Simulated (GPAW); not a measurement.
Runs of GPAW 26.7.0 on AlRh. Symmetry: Pm-3m, No. 221, cubic system. The conventional cell has a = 2.977 Å, b = 2.977 Å, c = 2.977 Å, α = 90.00°, β = 90.00°, γ = 90.00°. Rh (site symmetry m-3m) is surrounded by 8 Al at 2.58 Å. Al (site symmetry m-3m) has 8 Rh at 2.58 Å as nearest neighbours. The cell comes from a database or a generator and needn't be the stable form of this composition.

| task | level | potentials or basis | U | cell | convergence | gap on the mesh (eV) | pressure (GPa) | relaxed volume (Å³/atom) |
| --- | --- | --- | --- | --- | --- | --- | --- | --- |
| relaxation of the atoms | PBE | GPAW PAW data sets (gpaw-data 1.2.1), pw | - | atoms relaxed from: strain = 0.01 | density=1e-05 forces=0.0001 | none | - | - |
| relaxation of the atoms | PBE | GPAW PAW data sets (gpaw-data 1.2.1), pw | - | atoms relaxed from: strain = -0.01 | density=1e-05 forces=0.0001 | none | - | - |
| relaxation of cell and atoms | LDA+U | the program's PAW data sets (release 1.2.1) made for this functional, pw | Rh d U = 4 eV | relaxed | - | none | 0.0 | 12.61 |
| relaxation of cell and atoms | LDA+U | the program's PAW data sets (release 1.2.1) made for this functional, pw | Rh d U = 8 eV | relaxed | - | none | -0.1 | 12.28 |
| relaxation of cell and atoms | LDA | the program's PAW data sets (release 1.2.1) made for this functional, pw | - | relaxed | - | none | 0.1 | (a) |

Alike in all rows: no spin polarisation; k mesh 9 × 9 × 9; cutoff (eV) 600; smearing fermi-dirac 0.05 eV.

Q: Estimate the missing entries.

A: (a) 12.92.

Caveats: the real-space grid changes only in steps as the cell moves; the density grid can change from cell to cell, which puts small steps into energies and stress (some runs); the relaxation stopped at its first step, so nothing moved (some runs); U without spin polarisation on a metal has little footing (some runs); the U is typed as a test and isn't derived for this compound (some runs).

A k mesh can miss the band edges, and the runs leave out spin-orbit coupling on Rh.

A gap of «none» marks a metal or a gap under the smearing width.

Wall times with 2 atoms in the input: LDA cell relaxation, 26 s; PBE relaxation (2 runs), 29 to 43 s each; LDA+U cell relaxation (2 runs), 35 to 39 s each. They ran on one thread of various Arm Neoverse processors. This isn't a like-for-like benchmark. The hosts were shared with other jobs.
